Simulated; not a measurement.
MgSe: the effect of functional

The system is MgSe.

```
Se Mg
1.0
     4.30426    0.00000    0.00000
    -2.15213    3.72760    0.00000
     0.00000    0.00000    6.95041
Se Mg
2 2
Direct
  0.33333 0.66667 0.37669
  0.66667 0.33333 0.87669
  0.33333 0.66667 0.99831
  0.66667 0.33333 0.49831
```

The cell comes from a database or a generator and needn't be the stable form of this composition.

The cell isn't the ideal one: volume scaled by 1.06.

Alike in all runs:

- Program: an electronic-structure code
- Task: single point
- Potentials or basis: built-in PAW
- k mesh: 7 × 7 × 4
- Occupations: fermi-dirac, width 0.05 eV
- Spin: no spin polarisation

```tsv
functional	cutoff	gap on the mesh (eV)	pressure (GPa)
LDA	420 eV (not typed: the program's choice for these potentials)	2.15	-4.0
PBEsol	420 eV (not typed: the program's choice for these potentials)	?	?
r2SCAN	500 eV (not typed: the program's choice for these potentials)	3.09	-2.6
```

**Question.** What does the run with functional PBEsol give?

**Answer.** gap on the mesh 2.28 eV; pressure -2.7 GPa.

Caveats: odd divisions of the mesh miss points on the zone boundary, where band edges often lie, so the gap on the mesh can be too wide; the PAW data sets come from PBE, with cores solved anew for the run's functional, which leaves a small shift of forces and pressure.

Wall-clock times with 4 atoms in the input: LDA single point, 5.1 s; PBEsol single point, 5.3 s; r2SCAN single point, 9.8 s. They ran on one thread of Intel Xeon at 2.3 GHz. Launch command: `dft run input.yaml --threads 1 --pin off --max-ram 3584MiB --backend cpu --events-out ev --progress --plain --runs-dir out`. Each time covers all that its run computed. The hosts were shared, so the times are rough. The program was a development build.
